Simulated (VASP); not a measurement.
## MnGa15N16 (a cell with a defect): single point with PBEsol+U

Crystal: MnGa15N16 (a cell with a defect).

```xyz
32
Lattice="6.3800 0.0000 0.0000 -3.1900 5.5252 0.0000 0.0000 0.0000 10.3780" Properties=species:S:1:pos:R:3 pbc="T T T"
Mn    1.5950    0.9209    0.0000
Ga    1.5950    0.9209    5.1890
Ga    0.0000    3.6835    0.0000
Ga    0.0000    3.6835    5.1890
Ga    4.7850    0.9209    0.0000
Ga    4.7850    0.9209    5.1890
Ga    3.1900    3.6835    0.0000
Ga    3.1900    3.6835    5.1890
Ga    0.0000    1.8417    2.5945
Ga    0.0000    1.8417    7.7835
Ga   -1.5950    4.6044    2.5945
Ga   -1.5950    4.6044    7.7835
Ga    3.1900    1.8417    2.5945
Ga    3.1900    1.8417    7.7835
Ga    1.5950    4.6044    2.5945
Ga    1.5950    4.6044    7.7835
N     1.5950    0.9209    1.9459
N     1.5950    0.9209    7.1349
N     0.0000    3.6835    1.9459
N     0.0000    3.6835    7.1349
N     4.7850    0.9209    1.9459
N     4.7850    0.9209    7.1349
N     3.1900    3.6835    1.9459
N     3.1900    3.6835    7.1349
N     0.0000    1.8417    4.5404
N     0.0000    1.8417    9.7294
N    -1.5950    4.6044    4.5404
N    -1.5950    4.6044    9.7294
N     3.1900    1.8417    4.5404
N     3.1900    1.8417    9.7294
N     1.5950    4.6044    4.5404
N     1.5950    4.6044    9.7294
```

```yaml
Program: VASP 6.6.1
Task: single point
Functional: PBEsol
Potentials_or_basis: VASP PAW PBE potentials, release 64 (Mn_pv, Ga_d, N)
Cutoff: 450 eV
k_mesh: 3 × 3 × 2
Occupations: gaussian, width 0.03 eV
Spin: no spin polarisation
Hubbard_terms: Mn d U = 3.5 eV
```

The largest force is 0.552 eV/Å, the band gap on the k mesh is 1.40 eV, indirect (least direct gap 1.58 eV) and the valence electrons inside the program's atomic spheres are Mn 11.80; Ga 11.87; N 3.71, 3.72, 3.70.

Forces in eV/Å, atoms in the order of the input:
```
Mn   0.000  0.000 -0.344
Ga   0.000  0.000 -0.142
Ga   0.075  0.043 -0.021
Ga   0.003  0.002 -0.141
Ga   0.000 -0.086 -0.021
Ga   0.000 -0.003 -0.141
Ga  -0.075  0.043 -0.021
Ga  -0.003  0.002 -0.141
Ga  -0.001  0.000 -0.196
Ga   0.015 -0.009 -0.126
Ga   0.000 -0.001 -0.196
Ga   0.000  0.017 -0.126
Ga   0.001  0.000 -0.196
Ga  -0.015 -0.009 -0.126
Ga   0.000  0.000 -0.147
Ga   0.000  0.000 -0.075
N    0.000  0.000 -0.294
N    0.000  0.000  0.113
N    0.001  0.000  0.130
N    0.002  0.001  0.120
N    0.000 -0.001  0.130
N    0.000 -0.003  0.120
N   -0.001  0.000  0.130
N   -0.002  0.001  0.120
N   -0.002  0.001  0.158
N    0.407 -0.235  0.290
N    0.000 -0.002  0.158
N    0.000  0.470  0.290
N    0.002  0.001  0.158
N   -0.407 -0.235  0.290
N    0.000  0.000  0.147
N    0.000  0.000  0.100
```

Levels at points of the mesh, in eV from the valence-band top:
| k point | band 142 | band 143 | band 144 | band 145 | band 146 | band 147 |
| --- | --- | --- | --- | --- | --- | --- |
| (0.00, 0.00, 0.00) | -0.67 | -0.17 | -0.17 | 1.40 | 2.15 | 2.42 |
| (0.00, 0.00, 0.50) | -0.76 | -0.12 | -0.12 | 1.80 | 2.39 | 2.39 |

Eigenvalues of the final occupation matrices:
```csv
site,spin,trace,eigenvalues
site 1 d,1,2.58,0.25 0.25 0.25 0.92 0.92
site 1 d,2,2.58,0.25 0.25 0.25 0.92 0.92
```

Wall time 4.3 min on 4 MPI ranks on AMD EPYC 9R45 96-Core Processor (Zen 5), with other jobs on the host, peak memory 0.52 GiB a rank.

Caveat: the PAW data sets were made with another functional, which shifts forces and pressure a little; the cell's inner coordinates are idealised or old, which leaves forces on the atoms. Spin polarisation is off, so any magnetic state and its effect on volume and gap are missing.
